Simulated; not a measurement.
Ta2O5:

```
Ta O
1.0
     3.67700    0.00000    0.00000
     0.00000    3.89700    0.00000
     0.00000    0.00000    6.21700
Ta O
2 5
Direct
  0.00000 0.00000 0.00000
  0.50000 0.00000 0.50000
  0.00000 0.50000 0.00000
  0.50000 0.00000 0.00000
  0.50000 0.50000 0.50000
  0.00000 0.00000 0.68100
  0.00000 0.00000 0.31900
```

Base run:

```yaml
Program: an electronic-structure code
Functional: revPBE
Potentials_or_basis: built-in PAW
Cutoff: "420 eV (not typed: the program's choice for these potentials)"
k_mesh: 7 × 7 × 5
Occupations: fermi-dirac, width 0.05 eV
Spin: no spin polarisation
```

Its results: band gap on the k mesh 0.38 eV, indirect (least direct gap 0.58 eV); pressure 11.5 GPa; largest force 0.864 eV/Å.

Task: The run is repeated on the same cell with these changes: functional from revPBE to r2SCAN; cutoff from 420 eV (not typed: the program's choice for these potentials) to 500 eV (not typed: the program's choice for these potentials). What comes out?

Result: Band gap on the k mesh 0.61 eV, indirect (least direct gap 0.84 eV); pressure 2.9 GPa; largest force 0.784 eV/Å.

r2SCAN gives the wider gap, since meta-GGAs in the generalised Kohn-Sham scheme recover part of the derivative discontinuity.

Caveats: the k mesh misses the band edges, so the gap on the mesh is wider than the one along the path; spin-orbit coupling is left out, which moves the levels of the heavy elements; the PAW data sets come from PBE, with cores solved anew for the run's functional, which leaves a small shift of forces and pressure.

Wall time of the runs with 7 atoms in the input: revPBE band structure, 7.7 s on 4 threads of Arm Neoverse V1; r2SCAN band structure, 12 s on 4 threads of Arm Neoverse V2. Launch command: `dft run input.yaml --threads 4 --pin off --max-ram 11264MiB --backend cpu --events-out ev --progress --plain --runs-dir out`. The times give a sense of scale, and aren't a controlled comparison. The hosts were shared, so the times are rough. The program was a development build.
